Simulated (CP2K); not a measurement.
The system is Ta2O5.

```
CELL_PARAMETERS angstrom
5.53096 0.00000 0.00000
1.52901 5.31542 0.00000
-3.33607 -2.51171 4.45973
ATOMIC_POSITIONS crystal
Ta 0.79473 0.76807 0.88091
Ta 0.23193 0.20527 0.11909
O 0.01684 0.50278 0.03111
O 0.10721 0.08208 0.27369
O 0.91792 0.89279 0.72631
O 0.49722 0.98316 0.96889
O 0.54314 0.45686 0.50000
```

The cell comes from a database or a generator and needn't be the stable form of this composition.

Base run:

* Program: CP2K 2026.2
* Functional: LDA
* Potentials or basis: GTH_POTENTIALS Ta GTH-PADE-q13, O GTH-PADE-q6; DZVP-MOLOPT-SR-GTH basis
* Density cutoff: 8163 eV
* k mesh: 5 × 5 × 5
* Occupations: fermi-dirac, width 0.05 eV
* Spin: no spin polarisation
* Hubbard terms: Ta d U = 2.0 eV

Its results: band gap on the k mesh 4.00 eV, indirect (least direct gap 4.14 eV); largest force 1.584 eV/Å.

**Question.** The run is repeated on the same cell with these changes: hubbard terms from Ta d U = 2.0 eV to Ta d U = 4.0 eV. What comes out?

**Answer.** Band gap on the k mesh 4.44 eV, indirect (least direct gap 4.58 eV); largest force 1.590 eV/Å.

Caveats: this program's U acts on Mulliken populations of all basis functions of the shell, so it isn't the U of plane-wave codes; energies scatter by some meV and the pressure isn't listed; spin-orbit coupling is left out, which moves the levels of the heavy elements; an odd mesh through Γ misses points on the zone boundary, where band edges often lie; the basis of atomic orbitals isn't converged, which shifts pressures, moduli and gaps; forces of over 1 eV/Å show positions far from the minimum, so gaps and moduli don't describe the material at rest.

Of two timed runs behind this (LDA+U single point; inputs of 7 atoms), the shorter needed 50 s of wall time and the longer 51 s, on one thread of Arm Neoverse V2. Launch command: `OMP_NUM_THREADS=1 cp2k.psmp -i ta2o5_scf.inp -o ta2o5_scf.out`. The hosts were shared with other jobs, which can slow a run.
